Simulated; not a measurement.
# ZnS with Br replacing S: Gradients around a point defect

Defect: Br replacing S, cell charge +1, 32 atoms; a supercell of ZnS (space group P6_3mc) built from an entry of the Crystallography Open Database (COD), with all atoms left at the host's positions.

```cif
data_Zn16S15Br
_symmetry_space_group_name_H-M 'P3m1'
_symmetry_Int_Tables_number 156
_cell_length_a 7.6454
_cell_length_b 7.6454
_cell_length_c 12.5200
_cell_angle_alpha 90.000
_cell_angle_beta 90.000
_cell_angle_gamma 120.000
loop_
_atom_site_label
_atom_site_type_symbol
_atom_site_symmetry_multiplicity
_atom_site_Wyckoff_symbol
_atom_site_fract_x
_atom_site_fract_y
_atom_site_fract_z
Zn1 Zn 3 d 0.8333 0.6667 0.0000
Zn3 Zn 1 b 0.3333 0.6667 0.0000
Zn5 Zn 3 d 0.8333 0.6667 0.5000
Zn7 Zn 1 b 0.3333 0.6667 0.5000
Zn9 Zn 1 a 0.0000 0.0000 0.2500
Zn10 Zn 3 d 0.0000 0.5000 0.2500
Zn13 Zn 3 d 0.1667 0.8333 0.7500
Zn16 Zn 1 c 0.6667 0.3333 0.7500
S17 S 3 d 0.8333 0.6667 0.1875
S19 S 1 b 0.3333 0.6667 0.1875
S21 S 3 d 0.8333 0.6667 0.6875
S23 S 1 b 0.3333 0.6667 0.6875
Br Br 1 a 0.0000 0.0000 0.4375
S26 S 3 d 0.0000 0.5000 0.4375
S29 S 3 d 0.1667 0.8333 0.9375
S32 S 1 c 0.6667 0.3333 0.9375
```

One atom of each set is listed.

The numbers come from a DFT calculation (PBE, plane waves and PAW, scalar-relativistic, 420 eV cutoff, Γ-centred 3×3×2 k-points, Fermi–Dirac smearing 0.01 eV, cell charge +1).

V_zz is the principal component of the electric field gradient with the largest magnitude, η = (V_xx − V_yy)/V_zz and C_Q = eQV_zz/h.

Moments used: Q(79Br) = 308.7 mb; Q(67Zn) = 122.0 mb; Q(33S) = -69.40 mb.

The last gradient column comes from a run on the pure host: its own cell of 8 atoms at the same lattice, PBE, 10×10×3 k-points, atoms as given. Small differences can come from the two k-meshes.

(1) List the sites by distance from the defect with their parameters.

Results:

(1) The run is not spin-polarised.

| site | atoms alike | distance (Å) | to the next image (Å) | V_zz (10²¹ V/m²) | η | C_Q (MHz) | V_zz (η) in the pure host |
| --- | --- | --- | --- | --- | --- | --- | --- |
| Br | 1 | 0.00 | 7.65 | -1.49 | 0.00 | -11.1 | S 0.18 (0.00) |
| Zn5 | 3 | 2.34 | 5.89 | 4.34 | 0.19 | 12.8 | 0.18 (0.00) |
| Zn9 | 1 | 2.35 | 8.00 | 4.88 | 0.00 | 14.4 | 0.007 (0.00) |
| S26 | 3 | 3.82 | 3.82 | 2.57 | 0.32 | -4.31 | 0.18 (0.00) |
| S17 | 3 | 3.83 | 6.63 | 1.60 | 0.07 | -2.68 | 0.098 (0.00) |
| S21 | 3 | 3.83 | 6.63 | 2.20 | 0.13 | -3.70 | 0.098 (0.00) |
| Zn7 | 1 | 4.48 | 4.48 | -0.69 | 0.00 | -2.04 | 0.18 (0.00) |
| Zn10 | 3 | 4.49 | 4.49 | 0.62 | 0.61 | 1.84 | 0.007 (0.00) |
| Zn13 | 3 | 4.49 | 7.03 | -0.41 | 0.84 | -1.21 | 0.007 (0.00) |
| S19 | 1 | 5.41 | 5.41 | -0.24 | 0.00 | 0.399 | 0.098 (0.00) |
| S23 | 1 | 5.41 | 5.41 | 0.60 | 0.00 | -1.00 | 0.098 (0.00) |
| Zn16 | 1 | 5.90 | 5.90 | -0.51 | 0.00 | -1.52 | 0.007 (0.00) |
| Zn3 | 1 | 7.03 | 7.03 | 0.53 | 0.00 | 1.56 | 0.18 (0.00) |
| S32 | 1 | 7.66 | 7.66 | 1.19 | 0.00 | -2.00 | 0.18 (0.00) |

The nearest sites are listed, then the nearest (where missing) and the farthest of each element: 14 of 16 sites, with |V_zz| up to 0.95 on the others.

Against the pure host, among the host's own atoms, the gradient tensor moves most on Zn9 at 2.35 Å, by 4.87 along its most changed direction (V_zz from 0.007 to 4.88); on S32, the farthest listed (7.66 Å), it moves by 1.01. On Zn5, S26 and S17 the largest value lies along another axis than in the host, so the two V_zz can't be compared directly. On Zn7 and S19 the defect's part outweighs the host's, and V_zz turns sign along the same axis.

The impurity has 4 Zn at 2.34–2.35 Å.

The defect repeats with the cell of 32 atoms, so it feels its images. S26, Zn7, Zn10, S19, S23, Zn16 and Zn3 and others lie about as near to a second image as to the first, so V_zz and η there (zeros too) aren't those beside a lone defect. A uniform background compensates the cell's charge. The neighbours have not yet relaxed around the defect (largest force 2.2 eV/Å), and relaxing can change the values around it severalfold.

Cost: of two timed runs behind this (inputs of 8 to 32 atoms), the shorter took 47 s of wall time and the longer 2.5 min, on one thread of Arm Neoverse N1 or Arm Neoverse V1. Launch command: `dft run input.yaml --threads 1 --pin off --max-ram 3072MiB --backend cpu --events-out ev --progress --plain --runs-dir out`. The machines were shared, and the program was a development build.
